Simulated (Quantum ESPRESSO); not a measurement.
# MnAu (Pm-3m) in Quantum ESPRESSO: reference runs

Aim: a first look at MnAu with PBE, on the cell as given and on a disturbed one, then over a range of volumes.

Program: Quantum ESPRESSO 7.5. These are calculated values, not measurements. Logs are shortened: lines on timing, memory, paths and dates and some standing lists are left out, and cuts for length are marked.

### 1 Starting point

The structure is cubic, space group Pm-3m (No. 221). Conventional cell: a = 3.208 Å, b = 3.208 Å, c = 3.208 Å, α = 90.00°, β = 90.00°, γ = 90.00°. Au (site symmetry m-3m) is surrounded by 8 Mn at 2.78 Å. Around Mn (site symmetry m-3m) lie 8 Au at 2.78 Å.

The cell comes from a database or a generator and needn't be the stable form of this composition.

### 2 Single point, PBE, collinear spin, ferromagnetic start

File pw.in:

```
&CONTROL
  calculation = 'scf'
  prefix = 'pwscf'
  outdir = './tmp'
  pseudo_dir = './pseudo'
  tprnfor = .true.
  tstress = .true.
  disk_io = 'low'
/
&SYSTEM
  ibrav = 0
  nat = 2
  ntyp = 2
  ecutwfc = 65
  ecutrho = 780
  nbnd = 28
  occupations = 'smearing'
  smearing = 'fd'
  degauss = 0.00367493
  nspin = 2
  starting_magnetization(1) = 0
  starting_magnetization(2) = 0.2667
/
&ELECTRONS
  conv_thr = 4d-10
  electron_maxstep = 120
  mixing_beta = 0.3
/
ATOMIC_SPECIES
Au   196.9666 Au_ONCV_PBE-1.0.oncvpsp.upf
Mn    54.9380 mn_pbe_v1.5.uspp.F.UPF
CELL_PARAMETERS angstrom
   3.2077580700    0.0000000000    0.0000000000
   0.0000000000    3.2077580700    0.0000000000
   0.0000000000    0.0000000000    3.2077580700
ATOMIC_POSITIONS crystal
Au     0.0000000000    0.0000000000    0.0000000000
Mn     0.5000000000    0.5000000000    0.5000000000
K_POINTS automatic
8 8 8 0 0 0
```

File pp_density.in:

```
&INPUTPP
  prefix = 'pwscf'
  outdir = './tmp'
  filplot = 'density.dat'
  plot_num = 0
/
&PLOT
  nfile = 1
  filepp(1) = 'density.dat'
  iflag = 3
  output_format = 6
  fileout = 'density.cube'
/
```

File pp_potential.in:

```
&INPUTPP
  prefix = 'pwscf'
  outdir = './tmp'
  filplot = 'potential.dat'
  plot_num = 11
/
&PLOT
  nfile = 1
  filepp(1) = 'potential.dat'
  iflag = 3
  output_format = 6
  fileout = 'potential.cube'
/
```

File pp_spin.in:

```
&INPUTPP
  prefix = 'pwscf'
  outdir = './tmp'
  filplot = 'spin.dat'
  plot_num = 6
/
&PLOT
  nfile = 1
  filepp(1) = 'spin.dat'
  iflag = 3
  output_format = 6
  fileout = 'spin.cube'
/
```

Potentials or basis: SSSP 1.3 efficiency PBE.

Started as:

```sh
$ OMP_NUM_THREADS=1 mpirun -n 2 pw.x -nk 2 -in pw.in > pw.out
$ OMP_NUM_THREADS=1 mpirun -n 1 pp.x -in pp_density.in > pp_density.out
$ OMP_NUM_THREADS=1 mpirun -n 1 pp.x -in pp_potential.in > pp_potential.out
$ OMP_NUM_THREADS=1 mpirun -n 1 pp.x -in pp_spin.in > pp_spin.out
```

pw.out:

```text
This program is part of the open-source Quantum ESPRESSO suite
     for quantum simulation of materials; please cite
         "P. Giannozzi et al., J. Phys.:Condens. Matter 21 395502 (2009);
         "P. Giannozzi et al., J. Phys.:Condens. Matter 29 465901 (2017);
         "P. Giannozzi et al., J. Chem. Phys. 152 154105 (2020);
     in publications or presentations arising from this work. More details at

     Message from routine setup:
     using ibrav=0 with symmetry is DISCOURAGED, use correct ibrav instead

     K-points division:     npool     =       2
     Subspace diagonalization in iterative solution of the eigenvalue problem:
     a serial algorithm will be used

     G-vector sticks info
     --------------------
     sticks:   dense  smooth     PW     G-vecs:    dense   smooth      PW
     Sum        2285     757    241                81793    15659    2721

     Using Slab Decomposition

     bravais-lattice index     =            0
     lattice parameter (alat)  =       6.0618  a.u.
     unit-cell volume          =     222.7416 (a.u.)^3
     number of atoms/cell      =            2
     number of atomic types    =            2
     number of electrons       =        34.00
     number of Kohn-Sham states=           28
     kinetic-energy cutoff     =      65.0000  Ry
     charge density cutoff     =     780.0000  Ry
     scf convergence threshold =      4.0E-10
     mixing beta               =       0.3000
     number of iterations used =            8  plain     mixing
     Exchange-correlation=  SLA  PW   PBX  PBC
                           (   1   4   3   4   0   0   0)

     celldm(1)=   6.061784  celldm(2)=   0.000000  celldm(3)=   0.000000
     celldm(4)=   0.000000  celldm(5)=   0.000000  celldm(6)=   0.000000

     crystal axes: (cart. coord. in units of alat)
               a(1) = (   1.000000   0.000000   0.000000 )
               a(2) = (   0.000000   1.000000   0.000000 )
               a(3) = (   0.000000   0.000000   1.000000 )

     reciprocal axes: (cart. coord. in units 2 pi/alat)
               b(1) = (  1.000000  0.000000  0.000000 )
               b(2) = (  0.000000  1.000000  0.000000 )
               b(3) = (  0.000000  0.000000  1.000000 )

     PseudoPot. # 1 for Au read from file:
     Au_ONCV_PBE-1.0.oncvpsp.upf
     Pseudo is Norm-conserving, Zval = 19.0
     Generated using ONCVPSP code by D. R. Hamann
     Using radial grid of 1278 points,  8 beta functions with:
                l(1) =   0
                l(2) =   0
                l(3) =   1
                l(4) =   1
                l(5) =   2
                l(6) =   2
                l(7) =   3
                l(8) =   3

     PseudoPot. # 2 for Mn read from file:
     mn_pbe_v1.5.uspp.F.UPF
     Pseudo is Ultrasoft + core correction, Zval = 15.0
     Generated by new atomic code, or converted to UPF format
     Using radial grid of  859 points,  6 beta functions with:
[... 33 lines left out ...]
        k(    6) = (   0.0000000   0.1250000   0.1250000), wk =   0.0234375
[... 27 lines left out ...]
        k(   34) = (   0.3750000  -0.5000000  -0.5000000), wk =   0.0117188
        k(   35) = (  -0.5000000  -0.5000000  -0.5000000), wk =   0.0019531

     Dense  grid:    81793 G-vectors     FFT dimensions: (  54,  54,  54)

     Smooth grid:    15659 G-vectors     FFT dimensions: (  32,  32,  32)

     Check: negative core charge=   -0.000013
     Generating pointlists ...
     new r_m :   0.3572 (alat units)  2.1655 (a.u.) for type    1
     new r_m :   0.3572 (alat units)  2.1655 (a.u.) for type    2

     Initial potential from superposition of free atoms

     starting charge      33.4998, renormalised to      34.0000
     Starting wfcs are   23 randomized atomic wfcs +    5 random wfcs

     Self-consistent Calculation

     iteration #  1     ecut=    65.00 Ry     beta= 0.30
     Davidson diagonalization with overlap
     ethr =  1.00E-02,  avg # of iterations =  4.9

     Threshold (ethr) on eigenvalues was too large:
     Diagonalizing with lowered threshold

     Davidson diagonalization with overlap
     ethr =  8.22E-04,  avg # of iterations =  1.1

     total energy              =    -485.83527089 Ry
     estimated scf accuracy    <       0.28499133 Ry
[... 108 lines left out ...]
     iteration # 11     ecut=    65.00 Ry     beta= 0.30
     Davidson diagonalization with overlap
     ethr =  1.52E-11,  avg # of iterations =  1.5

     negative rho (up, down):  0.000E+00 8.790E-05

     Magnetic moment per site  (integrated on atomic sphere of radius R)
     atom   1 (R=0.357)  charge= 17.0811  magn=  0.0850
     atom   2 (R=0.357)  charge= 13.5947  magn=  3.9164

     End of self-consistent calculation

 ------ SPIN UP ------------

          k = 0.0000 0.0000 0.0000 (  1935 PWs)   bands (ev):

   -88.7863 -64.1068 -40.0958 -40.0958 -40.0958 -32.8283 -32.8283 -32.8283
     8.1365  11.1248  11.1248  13.0558  13.0558  13.0558  14.9973  14.9973
    15.8797  15.8797  15.8797  23.5702  23.5702  23.5702  28.8510  30.6312
    30.6312  34.9394  34.9394  34.9394
[... 227 lines left out ...]
   -88.7844 -64.1025 -40.1214 -40.1214 -40.1165 -32.8494 -32.8494 -32.8460
    11.4455  11.6723  11.6723  13.1210  13.9032  13.9032  14.3915  14.5939
    15.4175  15.4763  20.1803  21.3851  21.3851  22.5812  24.2960  25.1636
    25.8433  25.8433  42.0236  42.0236

          k =-0.5000-0.5000-0.5000 (  1904 PWs)   bands (ev):

   -88.7843 -64.1023 -40.1209 -40.1209 -40.1209 -32.8494 -32.8494 -32.8494
    11.5892  11.5892  11.5892  13.7627  13.7627  13.7627  14.3983  14.3983
    15.4800  15.4800  20.5839  22.8357  22.8890  22.8890  22.8890  24.2786
    24.2786  24.2786  44.4098  44.4101

 ------ SPIN DOWN ----------

          k = 0.0000 0.0000 0.0000 (  1935 PWs)   bands (ev):

   -88.7261 -59.7068 -39.9869 -39.9869 -39.9869 -28.5257 -28.5257 -28.5257
     8.4572  11.4519  11.4519  13.4430  13.4430  13.4430  18.2950  18.2950
    19.2865  19.2865  19.2865  24.0393  24.0393  24.0393  30.0831  31.7507
    31.7507  34.9963  34.9963  34.9963
[... 227 lines left out ...]
   -88.7241 -59.7017 -40.0132 -40.0132 -40.0082 -28.5514 -28.5514 -28.5470
    11.6374  11.8506  11.8506  13.8100  14.4559  16.1428  16.2409  16.2409
    19.4622  19.6426  20.9297  22.7527  22.7527  24.0334  25.0875  26.3399
    26.7192  26.7192  42.1747  42.1747

          k =-0.5000-0.5000-0.5000 (  1904 PWs)   bands (ev):

   -88.7240 -59.7014 -40.0128 -40.0128 -40.0128 -28.5513 -28.5513 -28.5513
    11.7368  11.7368  11.7368  14.4627  14.4627  16.1725  16.1725  16.1725
    19.6484  19.6484  20.5023  24.2691  24.2691  24.2691  24.5421  25.1274
    25.1274  25.1274  44.4832  44.4839

     the Fermi energy is    17.4066 ev

!    total energy              =    -485.88546454 Ry
     estimated scf accuracy    <          6.8E-11 Ry
     smearing contrib. (-TS)   =      -0.00078152 Ry
     internal energy E=F+TS    =    -485.88468302 Ry

     The total energy is F=E-TS. E is the sum of the following terms:
     one-electron contribution =    -196.91929986 Ry
     hartree contribution      =     112.75880302 Ry
     xc contribution           =     -52.03179418 Ry
     ewald contribution        =    -349.69239200 Ry

     total magnetization       =     4.08 Bohr mag/cell
     absolute magnetization    =     4.25 Bohr mag/cell

     convergence has been achieved in  11 iterations

     negative rho (up, down):  0.000E+00 8.790E-05

     Forces acting on atoms (cartesian axes, Ry/au):

     atom    1 type  1   force =     0.00000000    0.00000000    0.00000000
     atom    2 type  2   force =     0.00000000    0.00000000    0.00000000

     Total force =     0.000000     Total SCF correction =     0.000000

     Computing stress (Cartesian axis) and pressure

     negative rho (up, down):  0.000E+00 8.790E-05
          total   stress  (Ry/bohr**3)                   (kbar)     P=        4.15
   0.00002821   0.00000000   0.00000000            4.15        0.00        0.00
   0.00000000   0.00002821   0.00000000            0.00        4.15        0.00
   0.00000000   0.00000000   0.00002821            0.00        0.00        4.15

=------------------------------------------------------------------------------=
   JOB DONE.
=------------------------------------------------------------------------------=
```

pp_potential.out:

```text
This program is part of the open-source Quantum ESPRESSO suite
     for quantum simulation of materials; please cite
         "P. Giannozzi et al., J. Phys.:Condens. Matter 21 395502 (2009);
         "P. Giannozzi et al., J. Phys.:Condens. Matter 29 465901 (2017);
         "P. Giannozzi et al., J. Chem. Phys. 152 154105 (2020);
     in publications or presentations arising from this work. More details at

     IMPORTANT: XC functional enforced from input :
     Exchange-correlation= PBE
                           (   1   4   3   4   0   0   0)
     Any further DFT definition will be discarded
     Please, verify this is what you really want

     G-vector sticks info
     --------------------
     sticks:   dense  smooth     PW     G-vecs:    dense   smooth      PW
     Sum        2285     757    241                81793    15659    2721

     Using Slab Decomposition

     Check: negative core charge=   -0.000013

     negative rho (up, down):  0.000E+00 8.790E-05

     Calling punch_plot, plot_num =  11
     Writing data to file  potential.dat
     Reading data from file  potential.dat

     Writing data to be plotted to file potential.cube
     Plot Type: 3D                     Output format: Gaussian cube

=------------------------------------------------------------------------------=
   JOB DONE.
=------------------------------------------------------------------------------=
```

It took 58 s on 2 MPI ranks of AMD EPYC 7R43 (Zen 3), shared host; peak memory 0.54 GiB.

What came out:

```
Free energy                                           : -6610.8085 eV
Pressure                                              : 0.4 GPa
Band gap on the k mesh                                : none (metal or under the smearing width)
Net moment                                            : 4.08 μB per cell
Absolute moment                                       : 4.25 μB per cell
Site moments                                          : Au +0.08; Mn +3.92 μB
Valence electrons inside the program's atomic spheres : Au 17.08; Mn 13.59
```

Levels at points of the mesh, in eV from the Fermi level:
Spin up:
```csv
k point,band 17,band 18,band 19,band 20,band 21,band 22
"(0.00, 0.00, 0.00)",-1.53,-1.53,-1.53,6.16,6.16,6.16
"(0.00, 0.00, -0.50)",-2.71,-2.21,-2.20,-1.31,12.06,12.06
"(0.00, -0.50, -0.50)",-1.30,-1.30,-0.93,-0.93,2.43,5.00
"(-0.50, -0.50, -0.50)",-1.93,-1.93,3.18,5.43,5.48,5.48
```
Spin down:
```
              k point  band 13  band 14  band 15  band 16  band 17  band 18
   (0.00, 0.00, 0.00)    -3.96    -3.96     0.89     0.89     1.88     1.88
  (0.00, 0.00, -0.50)    -3.98    -3.70    -2.11     0.04     0.60     0.60
 (0.00, -0.50, -0.50)    -2.99    -1.49    -0.58    -0.58     1.21     1.92
(-0.50, -0.50, -0.50)    -2.94    -1.23    -1.23    -1.23     2.24     2.24
```

Spin-orbit coupling is left out, which matters for the levels of Au.

[end of part 1 of 3]
